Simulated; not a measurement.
# Two-dimensional strain map in Li₃Bi

These are results of DFT PBEsol, scalar-relativistic, plane waves, PAW, not measurements. The runs took a 420 eV cutoff, a Γ-centred 10×10×10 mesh and Gaussian smearing (0.03 eV). Spin–orbit coupling is left out, which can shift energies with elements as heavy as these. No spin polarisation. Energies are free energies at this smearing, counted from the undisturbed cell; pressure is positive in compression.

The starting cell (as given, not relaxed at this level; it stands at -0.5 GPa, and it needn't be the usual structure):

```
Li Bi
1.0
     0.00000    3.34550    3.34550
     3.34550    0.00000    3.34550
     3.34550    3.34550    0.00000
Li Bi
3 1
Cartesian
  5.0182 5.0182 5.0182
  3.3455 3.3455 3.3455
  1.6727 1.6727 1.6727
  0.0000 0.0000 0.0000
```

The cell is strained by p along both x and y and by q along z, fractional coordinates fixed. Points are written (p, q).

Energy above the undisturbed cell in meV/atom (a dash: not computed):

| p \ q | -0.050 | -0.025 | 0.000 | 0.025 | 0.050 |
| --- | --- | --- | --- | --- | --- |
| -0.050 | 34.2 | 22.5 | ? | 10.4 | 9.1 |
| -0.025 | 12.9 | – | 1.9 | – | 3.4 |
| 0.000 | 3.5 | ? | 0.0 | – | ? |
| 0.050 | 12.3 | – | 21.7 | – | 40.9 |

Problem. Fill in the withheld energies.

Solution. (-0.050, 0.000): 14.7; (0.000, -0.025): 0.1; (0.000, 0.050): 8.0.

Cost: 14 of the runs behind this (PBEsol single point; inputs of 4 atoms) needed 3 to 7.3 s of wall time each (median 5.9 s), on one thread (processor not recorded). The program was a development build.
